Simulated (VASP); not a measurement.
# Assorted systems: electron-phonon matrix elements along a path

PBE, electron-phonon matrix elements, VASP 6.6.1. Variation: highest valence state at Gamma; Matrix elements (ELPH_DECOMPOSE): VDPR. Cutoff, mesh and other numerical settings are chosen for each system.

| System | Space group | k mesh | ELPH_SELFEN_BAND_STOP | Coupling from Gamma to X, over all modes and the final bands (meV) | Coupling from Gamma to L, over all modes and the final bands (meV) | Coupling from Gamma to K, over all modes and the final bands (meV) | Coupling from Gamma to W, over all modes and the final bands (meV) |
|---|---|---|---|---|---|---|---|
| Si | Fd-3m | 6 × 6 × 6 | 4 | 301 | 346 | 296 | 287 |
| SiC | F-43m | 8 × 8 × 8 | 4 | 399 | 442 | 397 | 391 |
| GaP | F-43m | 6 × 6 × 6 | 9 | 346 | 374 | 349 | 345 |
| InP | F-43m | 6 × 6 × 6 | 9 | 348 | 376 | 349 | 344 |
| CdSe | F-43m | 6 × 6 × 6 | 9 | 388 | 432 | 386 | 377 |

Limits: Values that sum over different numbers of final bands can't be compared; noted for GaP, InP, CdSe: the force constants come from a small supercell; spin-orbit coupling is left out, which matters most with heavy elements.

## Input for InP (F-43m)

INCAR.step1:
```
ALGO = Normal
EDIFF = 1E-8
EDIFFG = -0.001
EFERMI = MIDGAP
ENCUT = 340
GGA = PE
IBRION = 2
ISIF = 3
ISMEAR = 0
LASPH = T
LCHARG = F
LREAL = F
LWAVE = F
NELM = 100
NSW = 60
PREC = Accurate
SIGMA = 0.01
```

INCAR.step2, as INCAR.step1 but for:
```
- EDIFFG = -0.001
- IBRION = 2
- ISIF = 3
- NSW = 60
+ LEPSILON = T
```

INCAR.step3:
```
ALGO = Normal
EDIFF = 1E-6
EFERMI = MIDGAP
ELPH_POT_GENERATE = T
ELPH_POT_LATTICE = 0.0000000000 2.9737636336 2.9737636336 2.9737636336 0.0000000000 2.9737636336 2.9737636336 2.9737636336 0.0000000000
ENCUT = 340
GGA = PE
IBRION = 6
ISMEAR = 0
KPAR = 2
LASPH = T
LCHARG = F
LREAL = F
LWAVE = F
NELM = 100
NFREE = 2
NSW = 1
PHON_BORN_CHARGES = 2.67374 0.00000 0.00000 0.00000 2.67374 0.00000 0.00000 0.00000 2.67374 -2.67374 0.00000 0.00000 0.00000 -2.67374 0.00000 0.00000 0.00000 -2.67374
PHON_DIELECTRIC = 17.34294 0.00000 0.00000 0.00000 17.34294 0.00000 0.00000 0.00000 17.34294
POTIM = 0.015
PREC = Accurate
SIGMA = 0.01
```

INCAR.step4:
```
ALGO = Normal
EDIFF = 1E-8
EFERMI = MIDGAP
ELPH_DECOMPOSE = VDPR
ELPH_DRIVER = MELS
ELPH_IGNORE_IMAG_PHONONS = T
ELPH_NBANDS = 9
ELPH_RUN = T
ELPH_SELFEN_BAND_START = 1
ELPH_SELFEN_BAND_STOP = 9
ELPH_SELFEN_IKPT = 1
ENCUT = 340
GGA = PE
ISMEAR = 0
LASPH = T
LCHARG = F
LREAL = F
LWAVE = F
NELM = 100
PREC = Accurate
SIGMA = 0.01
```

KPOINTS.step1:
```
k-points
0
Gamma
  9 9 9
```

KPOINTS.step2:
```
k-points
0
Gamma
  10 10 10
```

KPOINTS.step3:
```
Automatic mesh
0
Gamma
  2 2 2
  0 0 0
```

KPOINTS.step4:
```
k-points
0
Gamma
  6 6 6
```

KPOINTS_ELPH:
```
path GXWKGLUWLK,UX
11
line-mode
reciprocal
 0.0000000000  0.0000000000  0.0000000000  G
 0.5000000000  0.0000000000  0.5000000000  X

 0.5000000000  0.0000000000  0.5000000000  X
 0.5000000000  0.2500000000  0.7500000000  W

 0.5000000000  0.2500000000  0.7500000000  W
 0.3750000000  0.3750000000  0.7500000000  K

 0.3750000000  0.3750000000  0.7500000000  K
[... 10 lines left out ...]

 0.5000000000  0.2500000000  0.7500000000  W
 0.5000000000  0.5000000000  0.5000000000  L

 0.5000000000  0.5000000000  0.5000000000  L
 0.3750000000  0.3750000000  0.7500000000  K

 0.6250000000  0.2500000000  0.6250000000  U
 0.5000000000  0.0000000000  0.5000000000  X
```

POSCAR.step1:
```
InP
1.0
    0.0000000000      2.9305000000      2.9305000000
    2.9305000000      0.0000000000      2.9305000000
    2.9305000000      2.9305000000      0.0000000000
In P
1 1
Direct
    0.0000000000      0.0000000000      0.0000000000
    0.7500000000      0.7500000000      0.7500000000
```

POSCAR.step2:
```
In P
 1.0000000000000000
     0.0000000000000000    2.9737636335891051    2.9737636335891051
     2.9737636335891051   -0.0000000000000000    2.9737636335891051
     2.9737636335891051    2.9737636335891051    0.0000000000000000
 In  P
   1   1
Direct
  0.0000000000000000  0.0000000000000000 -0.0000000000000000
  0.7500000000000000  0.7500000000000000  0.7500000000000000
```

POSCAR.step3:
```
In P
 1.0000000000000000
     0.0000000000000000    5.9475272671782102    5.9475272671782102
     5.9475272671782102    0.0000000000000000    5.9475272671782102
     5.9475272671782102    5.9475272671782102    0.0000000000000000
 In  P
   8   8
Direct
  0.0000000000000000  0.0000000000000000 -0.0000000000000000
  0.0000000000000000  0.0000000000000000  0.4999999999999999
  0.0000000000000000  0.4999999999999999 -0.0000000000000000
 -0.0000000000000001  0.4999999999999999  0.5000000000000001
  0.4999999999999999  0.0000000000000000 -0.0000000000000000
  0.4999999999999999 -0.0000000000000001  0.5000000000000001
  0.4999999999999999  0.4999999999999999 -0.0000000000000000
  0.4999999999999999  0.4999999999999999  0.4999999999999999
  0.3750000000000000  0.3750000000000000  0.3750000000000000
  0.3750000000000001  0.3750000000000001  0.8750000000000000
  0.3749999999999999  0.8750000000000000  0.3750000000000002
  0.3750000000000001  0.8750000000000000  0.8750000000000000
  0.8750000000000000  0.3749999999999999  0.3750000000000002
  0.8750000000000000  0.3750000000000001  0.8750000000000000
  0.8750000000000000  0.8750000000000000  0.3750000000000001
  0.8750000000000000  0.8750000000000000  0.8750000000000000
```

Commands (each step's output is kept before the next begins):
```
cat potpaw_PBE.64/In_d/POTCAR potpaw_PBE.64/P/POTCAR > POTCAR
cp INCAR.step1 INCAR
cp KPOINTS.step1 KPOINTS
cp POSCAR.step1 POSCAR
mpirun -np 4 vasp_std > vasp.out
cp CONTCAR POSCAR
cp INCAR.step2 INCAR
cp KPOINTS.step2 KPOINTS
cp POSCAR.step2 POSCAR
mpirun -np 4 vasp_std > vasp.out
cp INCAR.step3 INCAR
cp KPOINTS.step3 KPOINTS
cp POSCAR.step3 POSCAR
mpirun -np 4 vasp_std > vasp.out
cp CONTCAR_ELPH POSCAR
cp INCAR.step4 INCAR
cp KPOINTS.step4 KPOINTS
mpirun -np 4 vasp_std > vasp.out
```

Cost: 5 timed runs behind this (inputs of 2 atoms) needed 7 to 26 min of wall time each (median 8.9 min), on 4 MPI ranks of various AMD EPYC and Intel Xeon processors. The hosts were shared with other jobs, which can slow a run.
